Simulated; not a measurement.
# Sn (Immm): relaxation of cell and atoms with r2SCAN

Aim: the relaxation of cell and atoms of Sn with r2SCAN.

All numbers are computed with an electronic-structure code; they aren't measurements. Logs are shortened: lines on timing, memory, paths and dates and some standing lists are left out, and cuts for length are marked.

### 1 The structure

It takes space group Immm (No. 71, orthorhombic). Conventional cell: a = 3.453 Å, b = 3.551 Å, c = 4.677 Å, α = 90.00°, β = 90.00°, γ = 90.00°. Around Sn (site symmetry mmm) lie 12 Sn at 3.41 to 3.55 Å.

This isn't the form of Sn at room conditions, which is tetragonal (white tin).

### 2 Relaxation of cell and atoms, r2SCAN, target pressure 30 GPa, at which the enthalpy is minimised

File input.yaml:

```yaml
crystal:
  lattice:
    - [-1.726539, 1.775547, 2.338342]
    - [1.726539, -1.775547, 2.338342]
    - [1.726539, 1.775547, -2.338342]
  atoms:
    - { symbol: Sn, position: [0.0, 0.0, 0.0] }
hamiltonian:
  xc: r2scan
  pseudopotentials: { kind: paw }
kpoints:
  mp_grid: { grid: [11, 11, 11] }
scf:
  occupations: { method: fermi_dirac, width: 0.05 }
output:
  forces: true
  stress: true
  eigenvalues: true
  write_density: true
  write_potential: true
  elf: true
  volumetric_format: npy
relax:
  f_tol: 0.01
  max_steps: 40
  cell: { stress_tol: 0.05, p_target: 30.0 }
```

Potentials or basis: built-in PAW.

The run is started by

```sh
> dft run input.yaml --threads 2 --pin off --max-ram 5632MiB --backend cpu --events-out ev --progress --plain --runs-dir out
```

Log:

```text
Warning: RAYON_NUM_THREADS=2 ignored (pool sized by the plan → 2); use --threads N
Engine: dft, aarch64-unknown-linux-gnu
Pseudopotentials: kind: paw
Pseudopotential: Sn, paw, valence charge 14, recommended cutoff 500 eV (meta_gga), Sn.paw
Functional definition: r2SCAN
  parameter k0 = 0.174
  parameter k1 = 0.065
  parameter a1 = 4.9479
  exchange = r2scan_x(k0 = k0, k1 = k1, a1 = a1)
  correlation = r2scan_c
Crystal: 1 atoms, lattice volume = 28.673 Å³
Basis set: ecut = 500 eV, 729 PW (Γ), exchange–correlation on 100×100×100 points (64 copies of the dense FFT grid, shifted against one another)
Bands: 11, of which v1, the nominal top of the filled ones, is band 7 counted from 1 (6 counted from 0)
Symmetry: 8 space group operations
Space group: Immm (ITA 71), of the structure as read, at distance tolerance 3.1e-5 Å
k-points: 216 of 1331
Non-local potential: Sn, projectors of the file, l = 0: 2, l = 1: 2, l = 2: 2, l = 3: 2
PAW form: soft (Blöchl's): semilocal exchange-correlation on the pseudo side does not see the compensation charge
PAW frozen core: Sn, regenerated for the run's functional (the file was generated under x = pbe(κ = 0.804, μ = 0.2195149727645171), c = pbe(β = 0.06672455060314922))
PAW one-centre angular grid: Sn, 590 points (default); XC on 249 of its mesh's 2787 points in the sphere
Initial density: superposition of atomic densities (neutral atoms: chi_scale 0, normalization atom), corrected by the library's trained network
Initial wavefunctions: pseudopotential atomic-orbital guess
Functional: x = r2scan, c = r2scan; τ floored in thin density (d = 2e-4 eV/Å³)
SCF iter   1: F=—  HF=-6038.387235 eV  |F-HF|=—  |Δ(HF+E_count)|=         —  Δρ=4.33e-3  dr2=2.72e-3  dr2_τ=1.16e-4  ethr=1.77e-3  ⟨swp⟩=5.2  Hψ=14423  notcnv=0
preconditioner: auto → none  [metal: Δε(μ)=0.055 eV  Ē_g=23.916 eV  σ=0.050 eV  W_gap=0.26  n_scr=8 (ndim 8)  ℏωp=25.9 eV  f_vac=0.000  D(μ)=0.42/eV (n_scr^D=0)  sad-step TF]
SCF iter   2: F=—  HF=-6038.391469 eV  |F-HF|=—  |Δ(HF+E_count)|=   4.23e-3  Δρ=2.32e-3  dr2=9.48e-4  dr2_τ=2.03e-5  ethr=1.94e-5  ⟨swp⟩=3.0  Hψ=6443  notcnv=0  defer=36
SCF iter   3: F=—  HF=-6038.392160 eV  |F-HF|=—  |Δ(HF+E_count)|=   6.92e-4  Δρ=3.78e-4  dr2=3.68e-5  dr2_τ=1.27e-6  ethr=6.77e-6  ⟨swp⟩=2.0  Hψ=3399  notcnv=0  defer=36
SCF iter   4: F=—  HF=-6038.392196 eV  |F-HF|=—  |Δ(HF+E_count)|=   3.56e-5  Δρ=7.99e-5  dr2=1.10e-6  dr2_τ=1.46e-8  ethr=2.63e-7  ⟨swp⟩=2.1  Hψ=3496  notcnv=0  defer=36
iter 5 did not close the SCF: its close was put off for the readings that it lacked (scf_convergence_deferred on its scf_iter line)
SCF iter   5: F=-6038.392197 eV  HF=-6038.392197 eV  |F-HF|=7.65e-8  |Δ(HF+E_count)|=   1.05e-6  Δρ=1.46e-5  dr2=7.27e-8  dr2_τ=6.78e-10  ethr=7.84e-9  ⟨swp⟩=2.0  Hψ=3797  notcnv=0  defer=36
SCF iter   6: F=-6038.392197 eV  HF=-6038.392197 eV  |F-HF|=1.40e-9  |Δ(HF+E_count)|=   9.47e-8  Δρ=1.85e-6  dr2=7.76e-10  dr2_τ=1.42e-11  ethr=5.19e-10  ⟨swp⟩=7.2  Hψ=15056  notcnv=0
SCF 1 converged in 6 iterations: F = -6038.392197 eV  dr2 = 7.76e-10
[... 127 lines left out ...]
SCF iter   2: F=—  HF=-6037.909805 eV  |F-HF|=—  |Δ(HF+E_count)|=   2.20e-6  Δρ=4.29e-5  dr2=4.65e-8  dr2_τ=2.15e-8  ethr=1.18e-9  ⟨swp⟩=2.0  Hψ=3826  notcnv=0
SCF iter   3: F=—  HF=-6037.909805 eV  |F-HF|=—  |Δ(HF+E_count)|=   3.21e-7  Δρ=4.31e-6  dr2=6.06e-10  dr2_τ=2.42e-10  ethr=3.32e-10  ⟨swp⟩=3.0  Hψ=3905  notcnv=0
SCF iter   4: F=—  HF=-6037.909805 eV  |F-HF|=—  |Δ(HF+E_count)|=   4.75e-9  Δρ=7.99e-7  dr2=4.90e-11  dr2_τ=3.37e-12  ethr=4.33e-12  ⟨swp⟩=2.0  Hψ=3893  notcnv=0
SCF iter   5: F=-6037.909805 eV  HF=-6037.909805 eV  |F-HF|=5.46e-12  |Δ(HF+E_count)|=  1.57e-10  Δρ=1.85e-7  dr2=2.74e-12  dr2_τ=2.86e-13  ethr=1.00e-12  ⟨swp⟩=5.9  Hψ=8780  notcnv=0
SCF 13 converged in 5 iterations: F = -6037.909805 eV  dr2 = 2.74e-12
relax step  13: F+E_penalty+E_count = -6037.90980542 eV  Δ(F+E_penalty+E_count) = +1.922e-4 eV  max|allowed force component| = 0.000e0 eV/Å  Δτ_max = 0.0000 Å  P = +30.005 GPa  Ω = 20.325 Å³  stress off target by 3.12e-2 GPa  SCF on the basis re-selected at this cell (its energy is not comparable with the rows above)  (5 SCF iters)
basis re-selected at this cell: Δ(F+E_penalty+E_count) = +1.922e-4 eV, ΔP = +0.005 GPa vs the last step (what re-selecting the basis moved, of the pressure what is left beyond the Pulay correction that the steps carried, after the strain that the cell walked since its last selection, with what the two solves' SCF thresholds leave and, on support functions, any second-order correction that the steps lacked; it is no measure of the basis error at this ecutwfc). The dense FFT grid was sized anew with the basis: this SCF ran on 24×24×24 points, the steps before it on 25×25×25, so part of this shift can come from that change (see relax.cell in the input reference). This SCF's stress stands 3.12e-2 GPa from its target on what of the cell is left free (relax.cell.stress_tol is 5.00e-2 GPa) and its largest allowed force component is 0.00e0 eV/Å (relax.f_tol is 1.00e-2 eV/Å): within both
SCF converged after 5 iterations
Free energy (F): -6037.909805 eV
Harris-Foulkes:  -6037.909805 eV  (|F-HF|=5.46e-12)
Internal energy: -6037.906697 eV  (E = F + TS)
E sigma→0 (E₀):  -6037.908251 eV
Entropy (-TS):   -0.003108 eV (-3.108 meV/atom)
Fermi energy:    15.907441 eV
--- Per-component energies (eV) ---
  E_band       = -25.936383
  E_kinetic    = 190.937236
  E_local      = -614.928127  (includes V_loc(G=0)·N_el)
  E_nonlocal   = -32.651947
  E_hartree    = 447.209381
  E_xc         = -377.352873
  E_vxc        = -108.319842  (∫ρ·V_xc dr)
  E_paw        = -4158.359766  (= ΣΔE_a)
  E_vpaw       = -362.265125  (= ΣTr[D̂ρ^β])
  E_aug_tail   = -0.000000  (compensation charges beyond the density's cutoff)
  E_vtau       = 6.872704  (kinetic-family band-sum trace: ∫τ·v_τ [+ j·A + Jᵃ·Aᵃ] dr)
  E_ewald      = -1493.495921
  E_core_change = 0.735320  (= ΣΔE_core)
  E_smearing   = -0.003108  (= −TS)
  E_closure    = 0.000000  (closes the sum)
  Σ components = -6037.909805   (vs F -6037.909805, Δ=0.00e0)
--- Forces (eV/Å), atoms counted from 1 ---
  atom   1  Sn     0.00000000     0.00000000    -0.00000000
  max |Σ_I F_I| component: 3.08e-33 eV/Å
--- Stress (GPa, compression-positive) ---
       30.021577       0.000000       0.000000
        0.000000      30.025626       0.000000
        0.000000       0.000000      29.968834
  P = ⅓ Tr σ = 30.0053 GPa (300.053 kbar)
--- Band table (eV; the first three rows and the last of 216) ---
  k-point 0: bands = ["-6.8200", "-6.8191", "-6.8190", "-6.6156", "-6.6144", "1.5451", "26.7645", "26.7651", "26.7674", "27.1306", "30.3276"]
  k-point 1: bands = ["-6.8392", "-6.7871", "-6.7863", "-6.6355", "-6.6016", "1.8491", "25.0432", "25.0458", "25.9452", "26.0955", "31.1039"]
  k-point 2: bands = ["-6.8933", "-6.6971", "-6.6967", "-6.6967", "-6.5647", "2.7679", "22.6361", "22.6393", "24.0853", "24.6573", "26.6990"]
  k-point 215: bands = ["-7.0482", "-6.9278", "-6.4541", "-6.4016", "-6.3863", "10.6275", "11.3233", "16.8368", "18.5554", "22.7554", "24.5392"]
--- Relaxed structure (12 steps of the walk, 11 accepted, 1 SCFs on fresh bases) ---
  F+E_penalty+E_count = -6037.90980542 eV   max|allowed force component| = 0.000e0 eV/Å   (the final SCF, on the basis selected at the relaxed cell)
  cell:  # Å, volume = 20.3255 Å³
    - [-1.5313233671446005, 1.5312971252636423, 2.1669753071045856]
    - [1.5313233671446005, -1.5312971252636423, 2.1669753071045856]
    - [1.5313233671446005, 1.5312971252636423, -2.1669753071045856]
  atoms:
    - { symbol: Sn, position: [0.0, 0.0, 0.0] }
```

rho_z.tsv:

```text
# z_ang	rho[e/angstrom^3]
# format = dft-planar-average/11
# lattice	-1.531323367	1.531297125	2.166975307
# lattice	1.531323367	-1.531297125	2.166975307
# lattice	1.531323367	1.531297125	-2.166975307
# sites	1
# site	50	0.000000000	0.000000000	0.000000000
0.000000	1.412432e0
0.127650	1.368669e0
0.255299	1.247485e0
0.382949	1.075183e0
0.510599	8.844744e-1
0.638249	7.040887e-1
[... 16 lines left out ...]
2.808294	1.247485e0
2.935944	1.368669e0
```

v_z.tsv:

```text
# z_ang	v_es[eV]	v_tot[eV]
# format = dft-planar-average/11
# xc	r2scan
# density_cutoff_ev	2000
# datasets	Sn=:simpson_from_first_knot:soft:shift=0
# lattice	-1.531323367	1.531297125	2.166975307
# lattice	1.531323367	-1.531297125	2.166975307
# lattice	1.531323367	1.531297125	-2.166975307
# sites	1
# site	50	0.000000000	0.000000000	0.000000000
0.000000	1.279915e1	-3.034859e0
0.127650	1.263133e1	-3.079169e0
0.255299	1.216664e1	-3.195438e0
0.382949	1.151293e1	-3.309314e0
0.510599	1.082328e1	-3.312546e0
0.638249	1.026294e1	-3.143320e0
[... 16 lines left out ...]
2.808294	1.216664e1	-3.195438e0
2.935944	1.263133e1	-3.079169e0
```

Run time: 70 s. Hardware: 2 threads of Arm Neoverse V1, shared host; peak memory 0.46 GiB.

What came out:

```yaml
Free_energy: -6037.9098 eV
Relaxed_volume: 20.33 Å³/atom
Relaxed_cell: a = 3.064 Å, b = 3.064 Å, c = 3.064 Å, α = 120.02°, β = 120.02°, γ = 89.96°
Space_group_after_relaxing_to_0.05_Å: Fm-3m (No. 225)
Energy_change_on_relaxing_the_enthalpy_is_what_falls: +482.4 meV/atom
Ionic_steps: 12
Pressure_after_relaxing: 30.0 GPa
Band_gap_on_the_k_mesh: none (metal or under the smearing width)
```

The path:
| step | energy change (eV) | largest force (eV/Å) | volume (Å³) |
| --- | --- | --- | --- |
| 1 | 0.0000 | 0.0000 | 28.67 |
| 2 | 0.0377 | 0.0000 | 24.78 |
| 3 | 0.3012 | 0.0000 | 21.50 |
| 4 | 0.5614 | 0.0000 | 19.95 |
| 5 | 0.4819 | 0.0000 | 20.34 |
| 6 | 0.4843 | 0.0000 | 20.32 |
| 7 | 0.4813 | 0.0000 | 20.33 |
| 8 | 0.4779 | 0.0000 | 20.35 |
| 9 | 0.4810 | 0.0000 | 20.33 |
| 10 | 0.4821 | 0.0000 | 20.33 |
| 11 | 0.4822 | 0.0000 | 20.33 |
| 12 | 0.4824 | 0.0000 | 20.33 |

Final structure:
```
Sn
1.0
    -1.53132    1.53130    2.16698
     1.53132   -1.53130    2.16698
     1.53132    1.53130   -2.16698
Sn
1
Direct
  0.00000 0.00000 0.00000
```

Levels at points of the mesh, in eV from the Fermi level:
| k point | band 3 | band 4 | band 5 | band 6 | band 7 | band 8 | band 9 | band 10 | band 11 |
| --- | --- | --- | --- | --- | --- | --- | --- | --- | --- |
| (0.00, 0.00, 0.00) | -22.73 | -22.52 | -22.52 | -14.36 | 10.86 | 10.86 | 10.86 | 11.22 | 14.42 |

Caveat: the volume moved by over 15 %; the plane-wave basis is chosen anew once the cell has moved, so the energies of steps on either side of that aren't comparable; the PAW data sets come from PBE, with cores solved anew for the run's functional, which leaves a small shift of forces and pressure.
